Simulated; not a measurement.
**One structure, 3 elements: YCo2Si2, YSi2Rh2, YSi2Ir2**

Plane-wave DFT with scalar-relativistic PAW potentials, cutoff 420 eV, Γ-centred meshes chosen by cell and gap, Gaussian smearing with energies taken to zero width. Every cell was relaxed (cell and atoms) in a run of its own, within the symmetry of its start. Functional: PBEsol.

All members share space group I4/mmm and the same sites; only the element on one set of sites changes (Co, Rh, Ir). Members needn't be the stable form of their composition. Energies over the elements, where given, are against the elements' standard states in the same functional (H₂, N₂, O₂ and halogens uncorrected, Hg as a solid). The first member:

Space group I4/mmm (No. 139). a = 3.832 Å, b = 3.832 Å, c = 9.676 Å, α = 90.00°, β = 90.00°, γ = 90.00°
```
atom site symmetry x y z
   Y    2a     4/mmm  0.0000  0.0000  0.0000
  Si    4e       4mm  0.0000  0.0000  0.3713
  Co    4d      -4m2  0.0000  0.5000  0.2500
```

| compound | V (Å³/atom) | a (Å) | c (Å) | energy over elements (eV/atom) |
| --- | --- | --- | --- | --- |
| YCo2Si2 | 14.21 | 3.832 | 9.676 | -0.904 |
| YSi2Ir2 | 16.15 | 4.038 | 9.903 | -1.127 |

Question: Predict the member with Rh.

Answer: V (Å³/atom) 15.97, a (Å) 4.012, c (Å) 9.921, energy over elements (eV/atom) -1.184. Interpolating linearly in period between Co and Ir would give 15.18 Å³/atom (4.9 % too small), with -1.016 eV/atom over the elements. Over the whole series the volume grows at each step down the group; all are metallic on the mesh; binding against the elements is strongest for Rh. Ir is hardly larger than Rh here (16.15 against 15.97 Å³/atom), as one expects from the lanthanide contraction and relativistic shrinking of 6s.

Spin-orbit coupling is left out, which matters for the bands of heavy elements. Spin polarisation was left out, and a magnetic state may lie lower.

Cost: 8 timed runs behind this needed 0.85 s to 2.7 min of wall time each (median 21 s), on 1 to 4 threads of Arm Neoverse V1 (where recorded). Launch command of the longest: `dft run input.yaml --threads 1 --pin off --max-ram 2560MiB --backend cpu --events-out ev --progress --plain --runs-dir out`. Some hosts were shared, and the program was a development build.
